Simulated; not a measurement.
# Sr: equation of state

Aim: scale the cell of Sr up and down at fixed shape and fractional positions, and get the equilibrium volume and bulk modulus with LAPW, PAW and all-electron datasets made for the crystal.

This is Sr in the bcc structure; at room conditions it is fcc.

Method: DFT r²SCAN, scalar-relativistic.

## Step 1: The system as given

The structure is cubic, space group Im-3m (No. 229). Conventional cell: a = 4.804 Å, b = 4.804 Å, c = 4.804 Å, α = 90.00°, β = 90.00°, γ = 90.00°. Sr (site symmetry m-3m) is surrounded by 8 Sr at 4.16 Å.

Coordinates:

```cif
data_structure
_symmetry_space_group_name_H-M 'P 1'
_symmetry_Int_Tables_number 1
_cell_length_a 4.1608
_cell_length_b 4.1608
_cell_length_c 4.1608
_cell_angle_alpha 109.471
_cell_angle_beta 109.471
_cell_angle_gamma 109.471
_cell_volume 55.45
loop_
_atom_site_label
_atom_site_type_symbol
_atom_site_fract_x
_atom_site_fract_y
_atom_site_fract_z
_atom_site_occupancy
Sr1 Sr 0.00000 0.00000 0.00000 1
```

The cell is one relaxed in the Materials Project, used as it stands.

## Step 2: Volume × 0.95, LAPW

input.yaml reads:

```yaml
crystal:
  lattice:
    - [-2.3614903359, 2.3614903359, 2.3614903359]
    - [2.3614903359, -2.3614903359, 2.3614903359]
    - [2.3614903359, 2.3614903359, -2.3614903359]
  atoms:
    - { symbol: Sr, position: [0.0, 0.0, 0.0] }
kpoints:
  mp_grid: { grid: [10, 10, 10] }
scf:
  occupations: { method: fermi_dirac, width: 0.05 }
hamiltonian:
  xc: r2scan
  pseudopotentials: { kind: all_electron, lapw: { basis_error: 0.0005 } }
output:
  forces: true
  stress: true
  eigenvalues: true
```

Command:

```
$ dft run input.yaml --threads 1 --pin off --max-ram 2048MiB --backend cpu --events-out ev --progress --plain --runs-dir out
```

Output (excerpt; [...] marks lines left out):

```text
LAPW: plane waves up to 4.784 Å⁻¹, error target 5.0e-4 eV per atom; small_component_spin mean_spin; Sr in spheres of 2.045 Å, 20 of its electrons in bands, Dirac shells []
[...]
Pseudopotentials: kind: all_electron
Pseudopotential: Sr, LAPW, valence charge 20, Koelling and Harmon's equation, gaussian nucleus
Functional definition: r2SCAN
[...]
Crystal: 1 atoms, lattice volume = 52.677 Å³
Basis set: ecut = 87.18385374331095 eV, 87 PW (Γ), exchange–correlation at level 3
Bands: 14, of which v1, the nominal top of the filled ones, is band 10 counted from 1 (9 counted from 0)
Symmetry: 48 space group operations
Space group: Im-3m (ITA 229), of the structure as read, at distance tolerance 3.7e-5 Å
k-points: 47 of 1000
[...]
SCF iter   1: F=—  HF=-86533.402954 eV  |F-HF|=—  |Δ(HF+E_count)|=         —  Δρ=3.65e-3  dr2=1.15e-2  dr2_τ=3.03e-3  ethr=5.71e-5  ⟨swp⟩=3.6  Hψ=4392  notcnv=0
[...]
the basis was enlarged: its passes take 1.9 MiB over the memory plan, 1 of 1 planned eigensolver slots
[...]
SCF iter   7: F=-86533.475724 eV  HF=-86533.475724 eV  |F-HF|=2.09e-7  |Δ(HF+E_count)|=   2.08e-6  Δρ=1.13e-5  dr2=9.45e-8  dr2_τ=3.54e-8  ethr=4.73e-10  ⟨swp⟩=2.0  Hψ=3436  notcnv=0
[...]
SCF converged after 7 iterations
Free energy (F): -86533.475724 eV
[...]
E sigma→0 (E₀):  -86533.470933 eV
Entropy (-TS):   -0.009583 eV (-9.583 meV/atom)
Fermi energy:    6.344622 eV
[...]
--- Forces (eV/Å), atoms counted from 1 ---
  atom   1  Sr    -0.00000000    -0.00000000    -0.00000000
[...]
--- Stress (GPa, compression-positive) ---
        0.672837      -0.000000      -0.000000
       -0.000000       0.672837       0.000000
       -0.000000       0.000000       0.672837
  P = ⅓ Tr σ = 0.6728 GPa (6.728 kbar)
--- Band table (eV; the first three rows and the last of 47) ---
  k-point 0: bands = ["-119.1863", "-119.1863", "-119.1863", "-119.1856", "-119.1856", "-31.5190", "-12.7698", "-12.7698", "-12.7698", "2.4334", "9.1594", "9.1594", "9.1594", "10.5518"]
[...]
```

It took 3.8 s on 1 thread of Arm Neoverse V1, shared host; peak memory 0.25 GiB.

Read from it: pressure 0.67 GPa; no gap.

## Step 3: Volume × 0.95, PAW

input.yaml: that of step 2 with these lines changed.

```diff
@@ -13,3 +13,3 @@
   xc: r2scan
-  pseudopotentials: { kind: all_electron, lapw: { basis_error: 0.0005 } }
+  pseudopotentials: { kind: paw }
 output:
@@ -18 +18,6 @@
   eigenvalues: true
+  efg: { contact_densities: true }
+  write_density: true
+  write_potential: true
+  elf: true
+  volumetric_format: npy
```

Command:

```
$ dft run input.yaml --threads 1 --pin off --max-ram 2048MiB --backend cpu --events-out ev --progress --plain --runs-dir out
```

Output (excerpt; [...] marks lines left out):

```text
Sr: output.efg is read without spin–orbit coupling, which moves field gradients at and beside such atoms by some per cent and up to a factor of two; PAW files take it under magnetization.noncollinear and magnetization.spin_orbit
[...]
Pseudopotentials: kind: paw
Pseudopotential: Sr, paw, valence charge 10, recommended cutoff 500 eV (meta_gga)
[... 1 set-up line as earlier in the session ...]
[...]
Crystal: 1 atoms, lattice volume = 52.677 Å³
Basis set: ecut = 500 eV, 1409 PW (Γ), exchange–correlation on 120×120×120 points (64 copies of the dense FFT grid, shifted against one another)
Bands: 9, of which v1, the nominal top of the filled ones, is band 5 counted from 1 (4 counted from 0)
[... 2 set-up lines as earlier in the session ...]
k-points: 47 of 1000
[...]
SCF converged after 6 iterations
Free energy (F): -3555.104340 eV
[...]
E sigma→0 (E₀):  -3555.099553 eV
Entropy (-TS):   -0.009575 eV (-9.575 meV/atom)
Fermi energy:    5.410828 eV
[...]
--- Forces (eV/Å), atoms counted from 1 ---
  atom   1  Sr    -0.00000000    -0.00000000     0.00000000
[...]
--- Stress (GPa, compression-positive) ---
        0.675180       0.000000       0.000000
       -0.000000       0.675180       0.000000
       -0.000000       0.000000       0.675180
  P = ⅓ Tr σ = 0.6752 GPa (6.752 kbar)
--- PAW observables at the nuclei: V_zz in 10²¹ V/m², potentials from the cell's mean, atoms counted from 1 ---
  atom   1  Sr V_zz =    +0.000000   η = 0.0000   by run symmetry: forbidden
            electrostatic potential = -5503.680055 V   contact ρ = 400777.502424 e/Å³
--- Band table (eV; the first three rows and the last of 47) ---
  k-point 0: bands = ["-32.4490", "-13.7007", "-13.7007", "-13.7007", "1.5009", "8.2265", "8.2265", "8.2265", "9.6182"]
[...]
```

Run time: 5.8 s. Hardware: 1 thread of Arm Neoverse V1, shared host; peak memory 0.41 GiB.

In short: pressure 0.68 GPa; no gap.

## Step 4: Volume × 0.95, crystal datasets

input.yaml: that of step 3 with these lines changed.

```diff
@@ -13,3 +13,3 @@
   xc: r2scan
-  pseudopotentials: { kind: paw }
+  pseudopotentials: { kind: all_electron, datasets: crystal }
 output:
@@ -19,5 +19 @@
   efg: { contact_densities: true }
-  write_density: true
-  write_potential: true
-  elf: true
-  volumetric_format: npy
```

Command:

```
$ dft run input.yaml --threads 1 --pin off --max-ram 2048MiB --backend cpu --events-out ev --progress --plain --runs-dir out
```

Output (excerpt; [...] marks lines left out):

```text
[...]
Sr: output.efg is read without spin–orbit coupling, which moves field gradients at and beside such atoms by some per cent and up to a factor of two; PAW files take it under magnetization.noncollinear and magnetization.spin_orbit
[...]
[... 1 set-up line as earlier in the session ...]
Pseudopotential: Sr, paw, valence charge 10, recommended cutoff 220 eV (normal), Koelling and Harmon's equation, gaussian nucleus
[... 1 set-up line as earlier in the session ...]
[...]
Crystal: 1 atoms, lattice volume = 52.677 Å³
Basis set: ecut = 220 eV, 381 PW (Γ), exchange–correlation on 81×81×81 points (27 copies of the dense FFT grid, shifted against one another)
Bands: 9, of which v1, the nominal top of the filled ones, is band 5 counted from 1 (4 counted from 0)
[... 2 set-up lines as earlier in the session ...]
k-points: 47 of 1000
[...]
In the spheres:  the bands' charges fall short by 1.1e-6 e at most (sound up to 1e-3)
Fermi energy:    6.344415 eV
[...]
  The terms above E_closure are by the made datasets' own strengths, without shells solved beside the bands.
--- Forces (eV/Å), atoms counted from 1 ---
  atom   1  Sr     0.00000000    -0.00000000    -0.00000000
[...]
--- Stress (GPa, compression-positive) ---
        0.672095      -0.000000       0.000000
       -0.000000       0.672095       0.000000
        0.000000       0.000000       0.672095
  P = ⅓ Tr σ = 0.6721 GPa (6.721 kbar)
--- PAW observables at the nuclei: V_zz in 10²¹ V/m², potentials from the cell's mean, atoms counted from 1 ---
  atom   1  Sr V_zz =    -0.000000   η = 0.0000   by run symmetry: forbidden
            electrostatic potential = -5504.264767 V   contact ρ = 400535.604569 e/Å³
--- Band table (eV; the first three rows and the last of 47) ---
  k-point 0: bands = ["-31.5191", "-12.7697", "-12.7697", "-12.7697", "2.4339", "9.1592", "9.1592", "9.1592"]
[...]
```

Run time: 6.1 s. Hardware: 1 thread of Arm Neoverse V1, shared host; peak memory 0.36 GiB.

In short: pressure 0.67 GPa; no gap.

## Step 5: Volume × 0.975, LAPW

input.yaml reads:

```yaml
crystal:
  lattice:
    - [-2.3820260652, 2.3820260652, 2.3820260652]
    - [2.3820260652, -2.3820260652, 2.3820260652]
    - [2.3820260652, 2.3820260652, -2.3820260652]
  atoms:
    - { symbol: Sr, position: [0.0, 0.0, 0.0] }
kpoints:
  mp_grid: { grid: [10, 10, 10] }
scf:
  occupations: { method: fermi_dirac, width: 0.05 }
hamiltonian:
  xc: r2scan
  pseudopotentials: { kind: all_electron, lapw: { basis_error: 0.0005 } }
output:
  forces: true
  stress: true
  eigenvalues: true
```

Command:

```
$ dft run input.yaml --threads 1 --pin off --max-ram 2048MiB --backend cpu --events-out ev --progress --plain --runs-dir out
```

Output (excerpt; [...] marks lines left out):

```text
LAPW: plane waves up to 4.730 Å⁻¹, error target 5.0e-4 eV per atom; small_component_spin mean_spin; Sr in spheres of 2.063 Å, 20 of its electrons in bands, Dirac shells []
[...]
[... 3 set-up lines as earlier in the session ...]
[...]
Crystal: 1 atoms, lattice volume = 54.063 Å³
Basis set: ecut = 85.22442556435121 eV, 87 PW (Γ), exchange–correlation at level 3
Bands: 14, of which v1, the nominal top of the filled ones, is band 10 counted from 1 (9 counted from 0)
[... 1 set-up line as earlier in the session ...]
Space group: Im-3m (ITA 229), of the structure as read, at distance tolerance 3.8e-5 Å
k-points: 47 of 1000
[...]
SCF iter   1: F=—  HF=-86533.407517 eV  |F-HF|=—  |Δ(HF+E_count)|=         —  Δρ=3.63e-3  dr2=1.19e-2  dr2_τ=2.83e-3  ethr=5.91e-5  ⟨swp⟩=3.6  Hψ=4385  notcnv=0
[...]
the basis was enlarged: its passes take 1.6 MiB over the memory plan, 1 of 1 planned eigensolver slots
[...]
SCF iter   8: F=-86533.480075 eV  HF=-86533.480075 eV  |F-HF|=3.26e-8  |Δ(HF+E_count)|=   2.39e-7  Δρ=4.44e-6  dr2=1.02e-8  dr2_τ=1.43e-11  ethr=5.85e-10  ⟨swp⟩=3.0  Hψ=2105  notcnv=0
[...]
SCF converged after 8 iterations
Free energy (F): -86533.480075 eV
[...]
E sigma→0 (E₀):  -86533.474797 eV
Entropy (-TS):   -0.010557 eV (-10.557 meV/atom)
Fermi energy:    6.141881 eV
[...]
--- Forces (eV/Å), atoms counted from 1 ---
  atom   1  Sr     0.00000000    -0.00000000     0.00000000
[...]
--- Stress (GPa, compression-positive) ---
        0.344618      -0.000000       0.000000
       -0.000000       0.344618      -0.000000
        0.000000      -0.000000       0.344618
  P = ⅓ Tr σ = 0.3446 GPa (3.446 kbar)
--- Band table (eV; the first three rows and the last of 47) ---
  k-point 0: bands = ["-119.4567", "-119.4567", "-119.4567", "-119.4560", "-119.4560", "-31.7815", "-13.0371", "-13.0371", "-13.0371", "2.2614", "8.9152", "8.9152", "8.9152", "10.2822"]
[...]
```

It took 4.1 s on 1 thread of Arm Neoverse V1, shared host; peak memory 0.25 GiB.

This run gives: pressure 0.34 GPa; no gap.

## Step 6: Volume × 0.975, PAW

input.yaml: that of step 5 with these lines changed.

```diff
@@ -13,3 +13,3 @@
   xc: r2scan
-  pseudopotentials: { kind: all_electron, lapw: { basis_error: 0.0005 } }
+  pseudopotentials: { kind: paw }
 output:
@@ -18 +18,2 @@
   eigenvalues: true
+  efg: { contact_densities: true }
```

Command:

```
$ dft run input.yaml --threads 1 --pin off --max-ram 2048MiB --backend cpu --events-out ev --progress --plain --runs-dir out
```

Output (excerpt; [...] marks lines left out):

```text
Sr: output.efg is read without spin–orbit coupling, which moves field gradients at and beside such atoms by some per cent and up to a factor of two; PAW files take it under magnetization.noncollinear and magnetization.spin_orbit
[...]
[... 3 set-up lines as earlier in the session ...]
[...]
Crystal: 1 atoms, lattice volume = 54.063 Å³
Basis set: ecut = 500 eV, 1409 PW (Γ), exchange–correlation on 128×128×128 points (64 copies of the dense FFT grid, shifted against one another)
Bands: 9, of which v1, the nominal top of the filled ones, is band 5 counted from 1 (4 counted from 0)
[... 2 set-up lines as earlier in the session ...]
k-points: 47 of 1000
[...]
SCF converged after 6 iterations
Free energy (F): -3555.108734 eV
[...]
E sigma→0 (E₀):  -3555.103462 eV
Entropy (-TS):   -0.010544 eV (-10.544 meV/atom)
Fermi energy:    5.232065 eV
[...]
--- Forces (eV/Å), atoms counted from 1 ---
  atom   1  Sr     0.00000000    -0.00000000     0.00000000
[...]
--- Stress (GPa, compression-positive) ---
        0.346694       0.000000       0.000000
        0.000000       0.346694       0.000000
        0.000000       0.000000       0.346694
  P = ⅓ Tr σ = 0.3467 GPa (3.467 kbar)
--- PAW observables at the nuclei: V_zz in 10²¹ V/m², potentials from the cell's mean, atoms counted from 1 ---
  atom   1  Sr V_zz =    +0.000000   η = 0.0000   by run symmetry: forbidden
            electrostatic potential = -5503.407839 V   contact ρ = 400777.032362 e/Å³
--- Band table (eV; the first three rows and the last of 47) ---
  k-point 0: bands = ["-32.6873", "-13.9439", "-13.9439", "-13.9439", "1.3528", "8.0063", "8.0063", "8.0063", "9.3725"]
[...]
```

Wall time 5.3 s (1 thread of Arm Neoverse V1, shared host); peak memory 0.44 GiB.

This run gives: pressure 0.35 GPa; no gap.

(Part 1 of 2 ends here.)
